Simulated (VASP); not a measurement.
BaSrO2, 4 atoms in the cell. Symmetry: P4/mmm, No. 123, tetragonal system. The conventional cell has a = 3.950 Å, b = 3.950 Å, c = 5.134 Å, α = 90.00°, β = 90.00°, γ = 90.00°. Around Ba (site symmetry 4/mmm) lie 6 O at 2.57 to 2.79 Å. Sr (site symmetry 4/mmm) is surrounded by 6 O at 2.57 to 2.79 Å. O (site symmetry 4/mmm) is surrounded by 2 Ba at 2.57 Å and 4 Sr at 2.79 Å. Around O (site symmetry 4/mmm) lie 2 Sr at 2.57 Å and 4 Ba at 2.79 Å. The cell comes from a database or a generator and needn't be the stable form of this composition.

```yaml
Program: VASP 6.6.1
Task: single point
Functional: PBEsol
Potentials_or_basis: VASP PAW PBE potentials, release 64 (Ba_sv, Sr_sv, O)
Cutoff: 520 eV
k_mesh: 8 × 8 × 6
Occupations: gaussian, width 0.05 eV
Spin: no spin polarisation
Dipole_correction: no
Further_INCAR_settings: ALGO = Normal; EDIFF = 1e-07; NBANDS = 24
```

Potentials or basis: VASP PAW PBE potentials, release 64 (Ba_sv, Sr_sv, O).

Launch:

```bash
$ cat potpaw_PBE.64/Ba_sv/POTCAR potpaw_PBE.64/Sr_sv/POTCAR potpaw_PBE.64/O/POTCAR > POTCAR
$ mpirun -np 1 vasp_std > vasp.out
```

Hardware: 1 thread of AMD EPYC 7R43 64-Core Processor (Zen 3) (shared host).

Estimate the wall time of this run.

Run time: 2.6 min on 1 thread of AMD EPYC 7R43 64-Core Processor (Zen 3), on a shared host, peak memory 0.22 GiB. Counts: scf iterations 16, k points 60.
